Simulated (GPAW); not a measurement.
Input of a GPAW 26.7.0 run:

Contents of run.py:

```python
from ase.dft.bandgap import bandgap
from ase.io import read, write
from ase.units import GPa
from gpaw import GPAW, PW

atoms = read('AlAs.xyz')

calc = GPAW(mode=PW(600),
            xc='LDA',
            kpts={'size': (9, 9, 9), 'gamma': True},
            occupations={'name': 'methfessel-paxton', 'order': 0, 'width': 0.05},
            nbands=11,
            convergence={'density': 1e-05, 'energy': 1e-05},
            maxiter=150,
            txt='gpaw.txt')
atoms.calc = calc
energy = atoms.get_potential_energy()
forces = atoms.get_forces()
stress = atoms.get_stress()
calc.write('gs.gpw')
write('result.traj', atoms)
print(f'Energy: {energy:.6f} eV')
print('Forces (eV/A):')
print(forces.round(4))
print('Stress (GPa):', (stress / GPa).round(3))
print('Fermi level:', round(calc.get_fermi_level(), 4), 'eV')
print(f'Gap: {bandgap(calc)[0]:.4f} eV, direct: {bandgap(calc, direct=True)[0]:.4f} eV')
```

AlAs.xyz

```xyz
2
Lattice="0.0000000000 2.6484560000 2.6484560000 2.6484560000 0.0000000000 2.6484560000 2.6484560000 2.6484560000 0.0000000000" Properties=species:S:1:pos:R:3 pbc="T T T"
As     0.0000000000      0.0000000000      0.0000000000
Al     2.6484560000      2.6484560000      2.6484560000
```

Potentials or basis: the program's PAW data sets (release 1.2.1) made for this functional, pw.

The run is started by

```sh
$ OMP_NUM_THREADS=1 python run.py
```

Problem. Predict the pressure.

Solution. -4.1 GPa.

Problem. Estimate the band gap on the k mesh.

Solution. None (metal or under the smearing width).

The LDA single point behind this (2 atoms in its input) took 8.6 s of wall time on one thread of Arm Neoverse V2. The host was shared with other jobs.
